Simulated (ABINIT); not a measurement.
A calculation with ABINIT 10.8.3 (patched build) of Al2Os (ASE script, structure typed inline):

run.py

```python
import json, os
import numpy as np
from ase.units import GPa
from ase.calculators.abinit import Abinit, AbinitProfile
from ase import Atoms

atoms = Atoms(['Os', 'Al', 'Al'],
              cell=[[-1.5776634096, 1.5776634096, 4.1512701384], [1.5776634096, -1.5776634096, 4.1512701384], [1.5776634096, 1.5776634096, -4.1512701384]],
              scaled_positions=[[0.0, 0.0, 0.0], [0.66133186, 0.66133186, 0.0], [0.33866814, 0.33866814, 0.0]],
              pbc=True)

profile = AbinitProfile(command='abinit', pp_paths=[os.path.abspath('pseudos')])
params = dict(
    pps='pawxml', xc='PBE',
    ecut=408.1708,
    pawecutdg=816.3416,
    kptopt=1,
    ngkpt=[12, 12, 12],
    nshiftk=1,
    shiftk=[0.0, 0.0, 0.0],
    ixc=11,
    nband=11,
    occopt=3,
    tsmear=0.05,
    nstep=100,
    tolvrs=1e-09,
    prtwf=0,
    prtden=0,
)

atoms.calc = Abinit(profile=profile, directory='run', **params)
energy = atoms.get_potential_energy()
forces = atoms.get_forces()
stress = atoms.get_stress()
print(f'energy {energy:.6f} eV')
print('forces (eV/A)')
print(np.round(forces, 5))
print('stress (GPa, Voigt, tension positive)', np.round(stress / GPa, 4))
json.dump(dict(energy=energy, forces=forces.tolist(), stress=stress.tolist(), cell=atoms.cell.tolist(), frac=atoms.get_scaled_positions(wrap=False).tolist()), open('results.json', 'w'))
```

Potentials or basis: JTH PAW PBE v2.0.

Launch:

```console
$ python run.py
```

The cell comes from a database or a generator and needn't be the stable form of this composition.

Write the same calculation in another form: native input, structure typed inline.

As run:

File run.abi:

```
# Pseudopotentials
pp_dirpath "./"
pseudos "Os.GGA_PBE-JTH.xml, Al.GGA_PBE-JTH.xml"

# Structure
acell 3*1.0
rprim
    -2.9813517610     2.9813517610     7.8447636309
     2.9813517610    -2.9813517610     7.8447636309
     2.9813517610     2.9813517610    -7.8447636309
ntypat 2
znucl 76 13
natom 3
typat 1 2 2
xred
     0.0000000000     0.0000000000     0.0000000000
     0.6613318600     0.6613318600     0.0000000000
     0.3386681400     0.3386681400     0.0000000000

# Plane-wave basis
ecut 15.0
pawecutdg 30.0

# k points
kptopt 1
ngkpt 12 12 12
nshiftk 1
shiftk 0.0 0.0 0.0

# Exchange and correlation
ixc 11

# Bands and occupations
nband 11
occopt 3
tsmear 0.05 eV

# SCF cycle
nstep 100
tolvrs 1.0e-9

# Output
iomode 3
prtwf 0
prteig 0
prtebands 0
enunit 2
prtden 1
prtvha 1
prtvclmb 1
prtpot 1
```

Potentials or basis: JTH PAW PBE v2.0.

Command:

```console
$ abinit run.abi > log 2>&1
```

Both were run:

|  | ASE script, structure typed inline | native input, structure typed inline |
| --- | --- | --- |
| Pressure | 4.3 GPa | 4.3 GPa |
| Largest force | 0.111 eV/Å | 0.111 eV/Å |
| Band gap on the k mesh | 0.36 eV, indirect (least direct gap 1.25 eV) | 0.36 eV, indirect (least direct gap 1.25 eV) |
| Valence electrons inside the program's atomic spheres | Os 6.57; Al 0.83 | Os 6.57; Al 0.83 |

Keys that steer only the numerical path or the files written may differ.

Caveat: spin-orbit coupling is left out, which moves the levels of the heavy elements.

Time and hardware: two timed runs behind this (PBE single point; inputs of 3 atoms) took 87 s of wall time each, on one thread of Arm Neoverse N1. The hosts were shared, so the times are rough.
